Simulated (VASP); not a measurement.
# CdTe, energy and pressure at two fixed cells: which settings are enough?

CdTe, R3m (no. 160), 2 atoms in the cell. LDA (Wigner); PAW potentials Te, Cd (LDA set). VASP 6.6.1.

Wanted: energy difference within 1 meV/atom; pressure within 0.1 GPa; forces within 0.005 eV/Å; gap on the mesh within 0.01 eV.

Second cell: the given cell, volume scaled by 1.03.

The series start from ENCUT (eV): 520; k mesh: 5 x 5 x 5; PREC and ADDGRID: Accurate; LASPH: yes; EDIFF (eV): 1e-7; ALGO and mixing: Normal; LREAL: no; GGA_COMPAT: no. Each series keeps the choices made before it, and each single choice may use up half of a tolerance. Times cover all steps of a run.

## ENCUT (eV)

| ENCUT (eV) | Energy difference (meV/atom) | Pressure (GPa) | Forces, largest deviation (eV/Å) | Gap on the mesh (eV) |
|---|---|---|---|---|
| 300 | -8.8 | 1.65 | 0.0001 | 0.553 |
| 350 | -8.6 | 1.37 | 0.0001 | 0.555 |
| 400 | -8.8 | 1.37 | 0.0001 | 0.557 |
| 450 | -8.8 | 1.58 | 0.0000 | 0.558 |
| 520 | -8.7 | 1.68 | 0.0000 | 0.559 |
| 600 | -8.7 | 1.64 | 0.0001 | 0.559 |
| 700 | -8.7 | 1.67 | 0.0000 | 0.559 |
| 800 (reference) | -8.7 | 1.68 | 0.0000 | 0.559 |

Chosen: 520, the loosest value from which every tighter one stays within half of the tolerance.

## k mesh

| k mesh | Energy difference (meV/atom) | Pressure (GPa) | Forces, largest deviation (eV/Å) | Gap on the mesh (eV) |
|---|---|---|---|---|
| 3 x 3 x 3 | -13.9 | 2.57 | 0.0011 | 0.510 |
| 4 x 4 x 4 | -9.8 | 1.88 | 0.0004 | 0.546 |
| 5 x 5 x 5 | -8.7 | 1.68 | 0.0002 | 0.559 |
| 6 x 6 x 6 | -8.4 | 1.63 | 0.0001 | 0.563 |
| 8 x 8 x 8 (reference) | -8.3 | 1.61 | 0.0000 | 0.566 |

Chosen: 6 x 6 x 6.

## PREC and ADDGRID

| PREC and ADDGRID | Energy difference (meV/atom) | Pressure (GPa) | Forces, largest deviation (eV/Å) | Gap on the mesh (eV) | Time (s) |
|---|---|---|---|---|---|
| Low | -8.5 | 1.62 | 0.0035 | 0.563 | 13 |
| Normal | -8.4 | 1.63 | 0.0000 | 0.563 | 13 |
| Accurate | -8.4 | 1.63 | 0.0000 | 0.563 | 27 |
| Accurate, ADDGRID (reference) | -8.4 | 1.63 | 0.0000 | 0.563 | 45 |

Chosen: Normal.

## LASPH

| LASPH | Energy difference (meV/atom) | Pressure (GPa) | Forces, largest deviation (eV/Å) | Gap on the mesh (eV) | Time (s) |
|---|---|---|---|---|---|
| no | -8.4 | 1.63 | 0.0000 | 0.563 | 14 |
| yes (reference) | -8.4 | 1.63 | 0.0000 | 0.563 | 13 |

Chosen: no.

## EDIFF (eV)

| EDIFF (eV) | Energy difference (meV/atom) | Pressure (GPa) | Forces, largest deviation (eV/Å) | Gap on the mesh (eV) | Time (s) |
|---|---|---|---|---|---|
| 0.0001 | -8.4 | 1.67 | 0.0000 | 0.563 | 11 |
| 1e-5 | -8.4 | 1.67 | 0.0000 | 0.564 | 13 |
| 1e-6 | -8.4 | 1.63 | 0.0000 | 0.563 | 10 |
| 1e-7 | -8.4 | 1.63 | 0.0000 | 0.563 | 14 |
| 1e-8 (reference) | -8.4 | 1.63 | 0.0000 | 0.563 | 12 |

Chosen: 0.0001.

## ALGO and mixing

| ALGO and mixing | Energy difference (meV/atom) | Pressure (GPa) | Forces, largest deviation (eV/Å) | Gap on the mesh (eV) | Time (s) |
|---|---|---|---|---|---|
| Normal | -8.4 | 1.67 | 0.0000 | 0.563 | 11 |
| Fast | -8.4 | 1.72 | 0.0013 | 0.561 | 9.9 |
| All | -8.4 | 1.64 | 0.0002 | 0.564 | 12 |
| Damped, TIME 0.4 | -8.4 | 1.53 | 0.0005 | 0.563 | 14 |

Chosen: Normal; no other choice that stays within half of the tolerance saves 30 % of the time.

All of these runs have EDIFF = 0.0001, as chosen above, so part of the differences may be unfinished self-consistency or another electronic state.

## LREAL

| LREAL | Energy difference (meV/atom) | Pressure (GPa) | Forces, largest deviation (eV/Å) | Gap on the mesh (eV) | Time (s) |
|---|---|---|---|---|---|
| no | -8.4 | 1.67 | 0.0000 | 0.563 | 11 |
| Auto | -8.6 | 1.71 | 0.0004 | 0.562 | 14 |

Chosen: no.

## GGA_COMPAT

| GGA_COMPAT | Energy difference (meV/atom) | Pressure (GPa) | Forces, largest deviation (eV/Å) | Gap on the mesh (eV) | Time (s) |
|---|---|---|---|---|---|
| no | -8.4 | 1.67 | 0.0000 | 0.563 | 11 |
| yes | -8.4 | 1.67 | 0.0000 | 0.563 | 10 |

Chosen: no.

## All choices together

| Input | Energy difference (meV/atom) | Pressure (GPa) | Forces, largest deviation (eV/Å) | Gap on the mesh (eV) |
|---|---|---|---|---|
| program defaults, coarse mesh (naive) | -15.4 | 1.78 | 0.0026 | 0.505 |
| chosen settings | -8.4 | 1.67 | 0.0000 | 0.563 |
| reference settings throughout | -8.3 | 1.61 | 0.0000 | 0.566 |

The tolerance is met.

Values of the reference run: Forces: 0.1328, 0.1328, 0.1328, -0.1328, -0.1328, -0.1328 eV/Å.

## The input

INCAR:
```
SYSTEM = CdTe
ALGO = Normal ; EDIFF = 1E-4
ENCUT = 520 ; GGA = WI
GGA_COMPAT = .False. ; ISIF = 2
ISMEAR = 0 ; KPAR = 2
LASPH = .False. ; LCHARG = .False.
LREAL = .False. ; LWAVE = .False.
NBANDS = 16 ; NELM = 150
PREC = Normal ; SIGMA = 0.02
```

KPOINTS:
```
Automatic mesh
0
Gamma
  6 6 6
  0 0 0
```

POSCAR.step1:
```
CdTe
1.0
    0.0000000000      3.2367347371      3.2367347371
    3.2367347371      0.0000000000      3.2367347371
    3.2367347371      3.2367347371      0.0000000000
Te Cd
1 1
Direct
    0.7500000000      0.7500000000      0.7500000000
    0.0000000000      0.0000000000      0.0000000000
```

POSCAR.step2:
```
CdTe
1.0
    0.0000000000      3.2050000000      3.2050000000
    3.2050000000      0.0000000000      3.2050000000
    3.2050000000      3.2050000000      0.0000000000
Te Cd
1 1
Direct
    0.7500000000      0.7500000000      0.7500000000
    0.0045035100      0.0045035100      0.0045035100
```

Commands (each step's output is kept before the next begins):
```
cat potpaw_LDA.64/Te/POTCAR potpaw_LDA.64/Cd/POTCAR > POTCAR
cp POSCAR.step1 POSCAR
mpirun -np 2 vasp_std > vasp.out
rm WAVECAR CHG
cp POSCAR.step2 POSCAR
mpirun -np 2 vasp_std > vasp.out
```

Limits: Spin-orbit coupling is left out, and with elements this heavy it changes the gap; one atom is displaced by 0.05 Å on purpose; pressure, forces and gap belong to that cell (POSCAR.step2), and the energy difference is that of POSCAR.step1 less this one, displacement or strain included; the gap is that of the mesh's own k points, so odd and even meshes can disagree; with a threshold this loose another algorithm can end at slightly other values.

The chosen input took VASP 6.6.1 11 s on 2 cores (Intel Xeon 6975P-C (Granite Rapids)), a shared host.

## An input that fails: cutoff far too low

It runs to its end, but against the unchanged starting input it is off by 206.8 meV/atom in the energy difference, 203.08 GPa in the pressure, 0.0175 eV/Å in the forces, 0.228 eV in the gap on the mesh.

Changes against the starting input:
```
(all steps)
- ENCUT = 520
+ ENCUT = 150
```
